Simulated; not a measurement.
## ScCd under strain

Level of theory: DFT PBE, scalar-relativistic, plane waves, PAW. Settings: 420 eV cutoff, 12×12×12 k-mesh, Gaussian smearing of 0.10 eV, no spin polarisation.

The relaxed crystal:

```
CELL_PARAMETERS angstrom
3.54295 0.00000 0.00000
0.00000 3.54295 0.00000
0.00000 0.00000 3.54295
ATOMIC_POSITIONS crystal
Sc 0.50000 0.50000 0.50000
Cd 0.00000 0.00000 0.00000
```

Deformation: uniaxial strain along a, with the lengths of b and c and the atoms relaxed and the angles held, all within the symmetry that the strain leaves. Energies are extrapolated to zero smearing.

| strain (%) | ΔE (meV/atom) | a (Å) | b (Å) | c (Å) |
| --- | --- | --- | --- | --- |
| -3.0 | 2.6 | 3.437 | 3.585 | 3.585 |
| -2.0 | 1.1 | 3.472 | 3.571 | 3.571 |
| -1.0 | 0.3 | 3.508 | 3.557 | 3.557 |
| +0.0 | 0.0 | 3.543 | 3.543 | 3.543 |
| +1.0 | 0.3 | 3.578 | 3.528 | 3.528 |
| +2.0 | 1.1 | 3.614 | 3.514 | 3.514 |
| +3.0 | 2.3 | 3.649 | 3.500 | 3.500 |

What stiffness (1/V) d²E/dε² at zero strain does a cubic fit over all points give?

A cubic fit gives (1/V) d²E/dε² = 40 GPa at zero strain (Young's modulus along this axis, angles held).

How does the free axis b answer a small strain?

Between the innermost points its strain is -0.40 times the applied one.

Wall time of the runs with 2 atoms in the input, where recorded: PBE single point, 3.1 s; PBE cell relaxation (6 runs), 32 to 35 s each. They ran on one thread (processor not recorded). Each time covers all that its run computed. The program was a development build.
